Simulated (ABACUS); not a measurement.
# HgS (Fm-3m) in ABACUS: a series of runs, part 3 of 3

ABACUS 3.10.1. Earlier steps stand in the parts before.

**5. Relaxation of cell and atoms, PBE**

Input file INPUT:

```
INPUT_PARAMETERS
suffix              HgS
calculation         cell-relax
basis_type          lcao
pseudo_dir          ./
orbital_dir         ./
latname             fcc
symmetry            1
dft_functional      pbe
ecutwfc             100
pseudo_rcut         10
nspin               1
nbands              17
ks_solver           genelpa
smearing_method     fd
smearing_sigma      0.00367493
scf_thr             1e-07
scf_nmax            100
mixing_type         broyden
mixing_beta         0.7
cal_force           1
cal_stress          1
out_mul             1
relax_nmax          60
force_thr_ev        0.01
relax_method        cg
out_stru            1
stress_thr          1
```

Input file STRU:

```
ATOMIC_SPECIES
Hg 200.5920 Hg_ONCV_PBE-1.2.upf
S 32.0600 S_ONCV_PBE-1.2.upf

NUMERICAL_ORBITAL
Hg_confined-atom_7au_4s3p3d1f.orb
S_confined-atom_7au_3s3p2d1f.orb

LATTICE_CONSTANT
10.5475630564

ATOMIC_POSITIONS
Direct

Hg
0.0
1
0.0000000000 0.0000000000 0.0000000000 1 1 1

S
0.0
1
0.5000000000 0.5000000000 0.5000000000 1 1 1
```

Input file KPT:

```
K_POINTS
0
Gamma
7 7 7 0 0 0
```

Potentials or basis: SG15 ONCV 1.2 PBE, TZDP LCAO (the cutoffs set its grid).

Run with:

```console
OMP_NUM_THREADS=1 mpirun -np 4 abacus > log
```

running log:

```text
ABACUS v3.10.1

               Atomic-orbital Based Ab-initio Computation at UStc

 ------------------------------------------------------------------------------------

 READING GENERAL INFORMATION
                           global_out_dir = OUT.HgS/
                           global_in_card = INPUT
                               pseudo_dir = ./
                              orbital_dir = ./
                                    DSIZE = 4
                                    GSIZE = 1

 READING UNITCELL INFORMATION
                                    ntype = 2
                  lattice constant (Bohr) = 10.5476
              lattice constant (Angstrom) = 5.58153

 READING ATOM TYPE 1
                               atom label = Hg
                      L=0, number of zeta = 4
                      L=1, number of zeta = 3
                      L=2, number of zeta = 3
                      L=3, number of zeta = 1
             number of atom for this type = 1

 READING ATOM TYPE 2
                               atom label = S
                      L=0, number of zeta = 3
                      L=1, number of zeta = 3
                      L=2, number of zeta = 2
                      L=3, number of zeta = 1
             number of atom for this type = 1

                        TOTAL ATOM NUMBER = 2
DIRECT COORDINATES
    atom                   x                   y                   z     mag                  vx                  vy                  vz
taud_Hg1            0.0000000000        0.0000000000        0.0000000000  0.0000        0.0000000000        0.0000000000        0.0000000000
taud_S1            0.5000000000        0.5000000000        0.5000000000  0.0000        0.0000000000        0.0000000000        0.0000000000

                          Volume (Bohr^3) = 293.357
                             Volume (A^3) = 43.471

 Lattice vectors: (Cartesian coordinate: in unit of a_0)
                 -0.5                  +0                +0.5
                   +0                +0.5                +0.5
                 -0.5                +0.5                  +0
 Reciprocal vectors: (Cartesian coordinate: in unit of 2 pi/a_0)
                   -1                  -1                  +1
                   +1                  +1                  +1
                   -1                  +1                  -1
 The esolver type has been set to : ksdft_lcao

                PAO radial cut off (Bohr) = 10

 Read in pseudopotential file is Hg_ONCV_PBE-1.2.upf
                     pseudopotential type = NC
          exchange-correlation functional = PBE
                 nonlocal core correction = 0
                        valence electrons = 20
                                     lmax = 3
                           number of zeta = 0
                     number of projectors = 8
                           L of projector = 0
                           L of projector = 0
                           L of projector = 1
                           L of projector = 1
                           L of projector = 2
                           L of projector = 2
                           L of projector = 3
                           L of projector = 3
                PAO radial cut off (Bohr) = 10

 Read in pseudopotential file is S_ONCV_PBE-1.2.upf
                     pseudopotential type = NC
          exchange-correlation functional = PBE
                 nonlocal core correction = 0
                        valence electrons = 6
                                     lmax = 1
                           number of zeta = 0
                     number of projectors = 4
[... 309 lines left out ...]
------------------------------------------------------------------------------------------

----------------------------------------------------------------
 TOTAL-STRESS (KBAR)
----------------------------------------------------------------
        -2.2265831403        -0.0000000000         0.0000000000
         0.0000000000        -2.2265831403        -0.0000000000
         0.0000000000         0.0000000000        -2.2265831403
----------------------------------------------------------------
 TOTAL-PRESSURE: -2.226583 KBAR

 Largest gradient in force is 0.000000 eV/A.
 Threshold is 0.010000 eV/A.

 Largest gradient in stress is 2.226583 kbar.
 Threshold is 1.000000 kbar.

 Relaxation is not converged yet!
DIRECT COORDINATES
    atom                   x                   y                   z     mag                  vx                  vy                  vz
taud_Hg1            0.0000000000        0.0000000000        0.0000000000  0.0000        0.0000000000        0.0000000000        0.0000000000
taud_S1            0.5000000000        0.5000000000        0.5000000000  0.0000        0.0000000000        0.0000000000        0.0000000000

                          Volume (Bohr^3) = 292.029783
                             Volume (A^3) = 43.274297

 Lattice vectors: (Cartesian coordinate: in unit of a_0)
            -0.499245           +0.000000           +0.499245
            +0.000000           +0.499245           +0.499245
            -0.499245           +0.499245           +0.000000
 Reciprocal vectors: (Cartesian coordinate: in unit of 2 pi/a_0)
            -1.001513           -1.001513           +1.001513
            +1.001513           +1.001513           +1.001513
            -1.001513           +1.001513           -1.001513

 -------------------------------------------
 STEP OF RELAXATION : 2
 -------------------------------------------

[... set-up of the moved cell ...]

 LCAO ALGORITHM --------------- ION=   2  ELEC=   1--------------------------------

 Density error is 0.000084735689
----------------------------------------------------------
     Energy           Rydberg                 eV
----------------------------------------------------------
 E_KohnSham     -330.7280627043      -4499.7861412800
 E_Harris       -330.7215163357      -4499.6970733653
 E_Fermi        0.7647122064         10.4044433377
----------------------------------------------------------

[... 4 further cycles ...]
 LCAO ALGORITHM --------------- ION=   2  ELEC=   6--------------------------------

 Density error is 0.000000022545
----------------------------------------------------------
     Energy           Rydberg                 eV
----------------------------------------------------------
 E_KohnSham     -330.7280627510      -4499.7861419152
 E_KS(sigma->0) -330.7277518659      -4499.7819121065
 E_Harris       -330.7280631646      -4499.7861475431
 E_band         -32.1180984115       -436.9891473207
 E_one_elec     -177.8270555599      -2419.4612141779
 E_Hartree      93.7037379440        1274.9047599372
 E_xc           -31.9616477674       -434.8605271050
 E_Ewald        -214.6424755975      -2920.3607009522
 E_entropy(-TS) -0.0006217702        -0.0084596175
 E_descf        0.0000000000         0.0000000000
 E_exx          0.0000000000         0.0000000000
 E_Fermi        0.7647911909         10.4055179771
----------------------------------------------------------

 charge density convergence is achieved
 final etot is -4499.78614191524 eV
 EFERMI = 10.40551797706 eV

 STATE ENERGY(eV) AND OCCUPATIONS    NSPIN == 1
 1/20 kpoint (Cartesian) = 0.00000 0.00000 0.00000 (1252 pws)
       1    -103.997928       0.005831
       2     -52.326750       0.005831
       3     -52.326750       0.005831
       4     -52.326750       0.005831
       5      -2.827843       0.005831
       6       4.155423       0.005831
[... 9 lines left out ...]
      16      19.987372       0.000000
[... 82 lines left out ...]
       4     -52.326993       0.139942
       5      -2.286917       0.139942
       6       3.674785       0.139942
[... 9 lines left out ...]
      16      17.653932       0.000000
      17      18.480632       0.000000

[... levels at 14 further k points ...]

 correction force for each atom along direction 1 is -0.000000
 correction force for each atom along direction 2 is 0.000000
 correction force for each atom along direction 3 is -0.000000
------------------------------------------------------------------------------------------
 TOTAL-FORCE (eV/Angstrom)
------------------------------------------------------------------------------------------
                       Hg1         0.0000000000         0.0000000000         0.0000000000
                        S1         0.0000000000         0.0000000000         0.0000000000
------------------------------------------------------------------------------------------

----------------------------------------------------------------
 TOTAL-STRESS (KBAR)
----------------------------------------------------------------
         0.7729728612        -0.0000000000         0.0000000000
         0.0000000000         0.7729728612         0.0000000000
        -0.0000000000        -0.0000000000         0.7729728612
----------------------------------------------------------------
 TOTAL-PRESSURE: 0.772973 KBAR

 Largest gradient in force is 0.000000 eV/A.
 Threshold is 0.010000 eV/A.

 Largest gradient in stress is 0.772973 kbar.
 Threshold is 1.000000 kbar.

 Relaxation is converged!

 --------------------------------------------
 !FINAL_ETOT_IS -4499.7861419152441158 eV
 --------------------------------------------
```

What came out:

* Free energy: -4499.7861 eV
* Relaxed volume: 21.64 Å³/atom
* Relaxed cell: a = 3.941 Å, b = 3.941 Å, c = 3.941 Å, α = 60.00°, β = 60.00°, γ = 60.00°
* Space group after relaxing (to 0.05 Å): Fm-3m (No. 225)
* Energy gained by relaxing: 0.0 meV/atom
* Ionic steps: 2
* Pressure after relaxing: 0.1 GPa
* Mulliken charges: Hg +0.38; S -0.38 e

Final structure:
```cif
data_structure
_symmetry_space_group_name_H-M 'P 1'
_symmetry_Int_Tables_number 1
_cell_length_a 3.9408
_cell_length_b 3.9408
_cell_length_c 3.9408
_cell_angle_alpha 60.000
_cell_angle_beta 60.000
_cell_angle_gamma 60.000
_cell_volume 43.27
loop_
_atom_site_label
_atom_site_type_symbol
_atom_site_fract_x
_atom_site_fract_y
_atom_site_fract_z
_atom_site_occupancy
Hg1 Hg 0.00000 0.00000 0.00000 1
S1 S 0.50000 0.50000 0.50000 1
```

Caveat: the atomic orbitals were generated for these runs and aren't a published set; Mulliken charges move with the basis; the basis of atomic orbitals isn't converged, which shifts pressures, moduli and gaps. Spin-orbit coupling is left out, which matters for the levels of Hg.

**6. Overview**

| task | level | potentials or basis | cell | k mesh | cutoff (eV) | SCF threshold on the density | eigensolver | max steps of the relaxation | force threshold | optimiser | gap on the mesh (eV) | pressure (GPa) | relaxed volume (Å³/atom) |
| --- | --- | --- | --- | --- | --- | --- | --- | --- | --- | --- | --- | --- | --- |
| single point | AM05 | SSSP 1.3 efficiency PBE, plane waves | as given | 6 × 6 × 6 | 748 | 1e-08 | dav | - | - | - | none | -4.4 | - |
| relaxation of cell and atoms | AM05 | SSSP 1.3 efficiency PBE, plane waves | relaxed | 6 × 6 × 6 | 748 | 1e-08 | dav | 60 | 0.01 eV/Å | cg | none | 0.0 | 20.29 |
| single point | PBE | SG15 ONCV 1.2 PBE, TZDP LCAO (the cutoffs set its grid) | as given | 7 × 7 × 7 | 1361 | 1e-07 | genelpa | - | - | - | none | -0.2 | - |
| relaxation of cell and atoms | PBE | SG15 ONCV 1.2 PBE, TZDP LCAO (the cutoffs set its grid) | relaxed | 7 × 7 × 7 | 1361 | 1e-07 | genelpa | 60 | 0.01 eV/Å | cg | - | 0.1 | 21.64 |

Alike in all rows: no spin polarisation; smearing fermi-dirac 0.05 eV.

Caveats: the potentials were made for another functional, which shifts forces and pressure (some runs); the atomic orbitals were generated for these runs and aren't a published set (some runs); the basis of atomic orbitals isn't converged, which shifts pressures, moduli and gaps (some runs).

Total energies depend on the potentials used, so only differences within one code and one set of settings carry meaning.
